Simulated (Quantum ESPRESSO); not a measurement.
# SiO2 (Cristobalite) (P4_12_12) in Quantum ESPRESSO: settings compared, part 2 of 2

Quantum ESPRESSO 7.5. The steps go on from the part before.

## Step 3: Density of states, PBE

Contents of pw.in:

```
&CONTROL
  calculation = 'scf'
  prefix = 'pwscf'
  outdir = './tmp'
  pseudo_dir = './pseudo'
  tprnfor = .true.
  tstress = .true.
  disk_io = 'low'
/
&SYSTEM
  space_group = 92
  A = 4.982
  C = 6.963
  nat = 2
  ntyp = 2
  ecutwfc = 92
  nbnd = 43
  occupations = 'smearing'
  smearing = 'fd'
  degauss = 0.00183747
/
&ELECTRONS
  conv_thr = 2.4d-09
  electron_maxstep = 120
  mixing_beta = 0.5
/
ATOMIC_SPECIES
Si    28.0850 Si.upf
O     15.9990 O.upf
ATOMIC_POSITIONS crystal_sg
Si     0.7989700000    0.2010300000    0.7500000000
O      0.1034700000    0.2398900000    0.8218700000
K_POINTS automatic
5 5 3 0 0 0
```

Contents of nscf.in:

```
&CONTROL
  calculation = 'nscf'
  prefix = 'pwscf'
  outdir = './tmp'
  pseudo_dir = './pseudo'
  disk_io = 'low'
/
&SYSTEM
  space_group = 92
  A = 4.982
  C = 6.963
  nat = 2
  ntyp = 2
  ecutwfc = 92
  nbnd = 43
  occupations = 'tetrahedra_opt'
/
&ELECTRONS
  conv_thr = 1d-08
  electron_maxstep = 120
  mixing_beta = 0.5
/
ATOMIC_SPECIES
Si    28.0850 Si.upf
O     15.9990 O.upf
ATOMIC_POSITIONS crystal_sg
Si     0.7989700000    0.2010300000    0.7500000000
O      0.1034700000    0.2398900000    0.8218700000
K_POINTS automatic
8 8 5 0 0 0
```

Contents of dos.in:

```
&DOS
  prefix = 'pwscf'
  outdir = './tmp'
  fildos = 'dos.dat'
  Emin = -10
  Emax = 15
  DeltaE = 0.05
/
```

Potentials or basis: PseudoDojo 0.4 SR PBE stringent.

On the command line:

```console
OMP_NUM_THREADS=1 pw.x -in pw.in > pw.out
OMP_NUM_THREADS=1 pw.x -in nscf.in > nscf.out
OMP_NUM_THREADS=1 dos.x -in dos.in > dos.out
```

pw.out:

```text
This program is part of the open-source Quantum ESPRESSO suite
     for quantum simulation of materials; please cite
[... 6 lines left out ...]
     --------------------
     sticks:   dense  smooth     PW     G-vecs:    dense   smooth      PW
     Sum        2593    2593    697               139041   139041   19649

     Using Slab Decomposition

     bravais-lattice index     =            6
     lattice parameter (alat)  =       9.4146  a.u.
     unit-cell volume          =    1166.2736 (a.u.)^3
     number of atoms/cell      =           12
     number of atomic types    =            2
     number of electrons       =        64.00
     number of Kohn-Sham states=           43
     kinetic-energy cutoff     =      92.0000  Ry
     charge density cutoff     =     368.0000  Ry
     scf convergence threshold =      2.4E-09
     mixing beta               =       0.5000
     number of iterations used =            8  plain     mixing
     Exchange-correlation= PBE
                           (   1   4   3   4   0   0   0)

     celldm(1)=   9.414616  celldm(2)=   0.000000  celldm(3)=   1.397631
     celldm(4)=   0.000000  celldm(5)=   0.000000  celldm(6)=   0.000000

     crystal axes: (cart. coord. in units of alat)
               a(1) = (   1.000000   0.000000   0.000000 )
               a(2) = (   0.000000   1.000000   0.000000 )
               a(3) = (   0.000000   0.000000   1.397631 )

     reciprocal axes: (cart. coord. in units 2 pi/alat)
[... 153 lines left out ...]
    -1.6297  -1.6143  -1.6143  -1.0647  -0.9763  -0.7070  -0.4954  -0.4545
    -0.4545   0.0248   0.0248   0.1429   0.6771   1.0671   1.0671   1.3364
     7.1279  10.2271  10.2271  10.6272  10.6272  11.0389  11.3684  12.5179
    12.5406  12.5406  12.7550
[... 93 lines left out ...]
   -17.4255 -17.3131 -17.0000 -16.8726 -16.0300 -16.0246 -16.0212 -16.0173
    -6.6524  -6.4317  -5.7772  -5.5799  -3.8701  -3.8442  -3.7882  -3.7514
    -1.8116  -1.7034  -1.4901  -1.3974  -1.1804  -1.0183  -0.7611  -0.6134
    -0.2097  -0.1094   0.0711   0.1416   0.4549   0.6300   0.8735   0.9037
     9.8791  10.3110  10.5302  10.6749  11.1244  11.3152  11.3864  11.4719
    11.6974  11.8683  12.2910

     the Fermi energy is     5.1733 ev

!    total energy              =    -300.32041406 Ry
     estimated scf accuracy    <          1.0E-09 Ry
     smearing contrib. (-TS)   =       0.00000000 Ry
     internal energy E=F+TS    =    -300.32041406 Ry

     The total energy is F=E-TS. E is the sum of the following terms:
     one-electron contribution =    -181.50197096 Ry
     hartree contribution      =     122.63561953 Ry
     xc contribution           =     -81.53355044 Ry
     ewald contribution        =    -159.92051220 Ry

     convergence has been achieved in  11 iterations

     Forces acting on atoms (cartesian axes, Ry/au):

     atom    1 type  1   force =    -0.00420339   -0.00420339    0.00000000
     atom    2 type  1   force =     0.00420339    0.00420339   -0.00000000
     atom    3 type  1   force =    -0.00420339    0.00420339    0.00000000
     atom    4 type  1   force =     0.00420339   -0.00420339    0.00000000
     atom    5 type  2   force =     0.00310107   -0.00300624   -0.01443243
     atom    6 type  2   force =    -0.00310107    0.00300624   -0.01443243
     atom    7 type  2   force =     0.00300624    0.00310107   -0.01443243
     atom    8 type  2   force =    -0.00300624   -0.00310107   -0.01443243
     atom    9 type  2   force =    -0.00310107   -0.00300624    0.01443243
     atom   10 type  2   force =     0.00310107    0.00300624    0.01443243
     atom   11 type  2   force =    -0.00300624    0.00310107    0.01443243
     atom   12 type  2   force =     0.00300624   -0.00310107    0.01443243

     Total force =     0.044237     Total SCF correction =     0.000023

     Computing stress (Cartesian axis) and pressure

          total   stress  (Ry/bohr**3)                   (kbar)     P=       60.43
   0.00039668   0.00000000   0.00000000           58.35        0.00        0.00
   0.00000000   0.00039668   0.00000000            0.00       58.35        0.00
   0.00000000   0.00000000   0.00043898            0.00        0.00       64.58

=------------------------------------------------------------------------------=
   JOB DONE.
=------------------------------------------------------------------------------=
```

nscf.out:

```text
This program is part of the open-source Quantum ESPRESSO suite
     for quantum simulation of materials; please cite
         "P. Giannozzi et al., J. Phys.:Condens. Matter 21 395502 (2009);
         "P. Giannozzi et al., J. Phys.:Condens. Matter 29 465901 (2017);
         "P. Giannozzi et al., J. Chem. Phys. 152 154105 (2020);
     in publications or presentations arising from this work. More details at

[... 545 lines left out ...]
    10.5185  10.5185  10.6171  10.6171  11.2528  11.2528  11.3247  11.3247
    11.7356  11.7356  11.9797

     the Fermi energy is     5.1624 ev
     (compare with:     5.1733 eV, computed in scf)

=------------------------------------------------------------------------------=
   JOB DONE.
=------------------------------------------------------------------------------=
```

What came out:

```yaml
Free_energy: -4086.0674 eV
Pressure: 6.0 GPa
Largest_force: 0.387 eV/Å
Band_gap_on_the_k_mesh: 5.79 eV, direct
```

Forces in eV/Å, atoms in the order of the input:
```
Si  -0.108 -0.108  0.000
Si   0.108  0.108  0.000
Si  -0.108  0.108  0.000
Si   0.108 -0.108  0.000
O    0.080 -0.077 -0.371
O   -0.080  0.077 -0.371
O    0.077  0.080 -0.371
O   -0.077 -0.080 -0.371
O   -0.080 -0.077  0.371
O    0.080  0.077  0.371
O   -0.077  0.080  0.371
O    0.077 -0.080  0.371
```

Stress tensor (GPa, compression positive):
```
5.84 0.00 0.00
0.00 5.84 0.00
0.00 0.00 6.46
```

States per cell in windows of 1 eV (zero at the valence-band top; states under -8 eV left out):
```tsv
from (eV)	total
-8.0	1.54
-7.0	3.12
-6.0	8.35
-5.0	0.00
-4.0	2.37
-3.0	10.53
-2.0	9.81
-1.0	9.44
0.0	0.00
1.0	0.00
2.0	0.00
3.0	0.00
4.0	0.00
5.0	0.03
6.0	0.53
7.0	1.13
```

Caveat: an odd mesh through Γ misses points on the zone boundary, where band edges often lie; the cell was measured hot, at 340 K.
